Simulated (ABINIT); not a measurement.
Crystal: TiSi.

```
Ti Si
1.0
     1.81618   -2.11762    0.00000
     1.81618    2.11762    0.00000
     0.00000    0.00000    3.80393
Ti Si
1 1
Direct
  0.50000 0.50000 0.00000
  0.00000 0.00000 0.50000
```

The cell comes from a database or a generator and needn't be the stable form of this composition.

| Property | Result |
| --- | --- |
| Program | ABINIT 10.8.3 (patched build) |
| Task | single point |
| Functional | PBE |
| Potentials or basis | JTH PAW PBE v2.0 |
| Cutoff | 408 eV |
| k mesh | 10 × 10 × 7 |
| Occupations | fermi-dirac, width 0.05 eV |
| Spin | no spin polarisation |

On this cell: pressure 0.3 GPa; largest force under 0.003 eV/Å; band gap on the k mesh none (metal or under the smearing width).

The same run follows on a disturbed copy (atoms moved at random, drawn with an rms of 0.05 Å):

```
Ti Si
1.0
     1.81618   -2.11762    0.00000
     1.81618    2.11762    0.00000
     0.00000    0.00000    3.80393
Ti Si
1 1
Direct
  0.49956 0.50879 0.99349
  0.00715 0.00415 0.48948
```

**Question.** What changes?

**Answer.** The energy (extrapolated to zero smearing) moves by +0.7 meV/atom; pressure 0.3 GPa; largest force 0.135 eV/Å; band gap on the k mesh none (metal or under the smearing width).

Forces on the atoms (eV/Å):
```
Ti   0.034 -0.027 -0.128
Si  -0.034  0.027  0.128
```

Stress tensor (GPa, compression positive):
```
-0.08  0.00 -0.01
 0.00  0.23  0.03
-0.01  0.03  0.80
```

Of two timed runs behind this (PBE single point; inputs of 2 atoms), the shorter took 41 s of wall time and the longer 2.1 min, on one thread of Arm Neoverse V2. Launch command: `abinit run.abi > log 2>&1`. The hosts were shared with other jobs.
